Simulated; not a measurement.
HfS2:

```xyz
3
Lattice="3.6397 0.0000 0.0000 -1.8198 3.1520 0.0000 0.0000 0.0000 6.0556" Properties=species:S:1:pos:R:3 pbc="T T T"
Hf    0.0000    0.0000    0.0000
S     0.0000    2.1014    1.4294
S     1.8198    1.0507    4.6262
```

The cell is a database's computed one.

| Property | Result |
| --- | --- |
| Program | unnamed code |
| Task | relaxation of cell and atoms |
| Functional | revPBE |
| Dispersion | D4 |
| Potentials or basis | built-in PAW |
| Cutoff | 420 eV (not typed: the program's choice for these potentials) |
| k mesh | 8 × 8 × 5 |
| Occupations | fermi-dirac, width 0.05 eV |
| Spin | no spin polarisation |

At the start: volume 23.16 Å³/atom.

Q: How do energy, volume and symmetry change on relaxing?

A: It ends after 6 steps and the volume is 21.58 Å³/atom (-6.8 %); space group P-3m1 (No. 164, to 0.05 Å).

The path:
| step | energy change (eV) | largest force (eV/Å) | volume (Å³) |
| --- | --- | --- | --- |
| 1 | 0.0000 | 0.2652 | 69.47 |
| 2 | -0.0233 | 0.0431 | 67.25 |
| 3 | -0.0327 | 0.0246 | 65.15 |
| 4 | -0.0334 | 0.0197 | 64.60 |
| 5 | -0.0335 | 0.0006 | 64.75 |
| 6 | -0.0328 | 0.0004 | 64.75 |

Final structure:
```cif
data_structure
_symmetry_space_group_name_H-M 'P 1'
_symmetry_Int_Tables_number 1
_cell_length_a 3.6073
_cell_length_b 3.6073
_cell_length_c 5.7460
_cell_angle_alpha 90.000
_cell_angle_beta 90.000
_cell_angle_gamma 120.000
_cell_volume 64.75
loop_
_atom_site_label
_atom_site_type_symbol
_atom_site_fract_x
_atom_site_fract_y
_atom_site_fract_z
_atom_site_occupancy
Hf1 Hf 0.00000 0.00000 0.00000 1
S1 S 0.33333 0.66667 0.25368 1
S2 S 0.66667 0.33333 0.74632 1
```

Caveat: the plane-wave basis is chosen anew once the cell has moved, so the energies of steps on either side of that aren't comparable; the PAW data sets come from PBE, with cores solved anew for the run's functional, which leaves a small shift of forces and pressure.

Time and hardware: the revPBE+D4 cell relaxation behind this (3 atoms in its input) took 12 s (wall time) on 2 threads of Arm Neoverse V2, with a peak memory of 0.37 GiB. Launch command: `dft run input.yaml --threads 2 --pin off --max-ram 5632MiB --backend cpu --events-out ev --progress --plain --runs-dir out`. The host was shared with other jobs. The program was a development build.
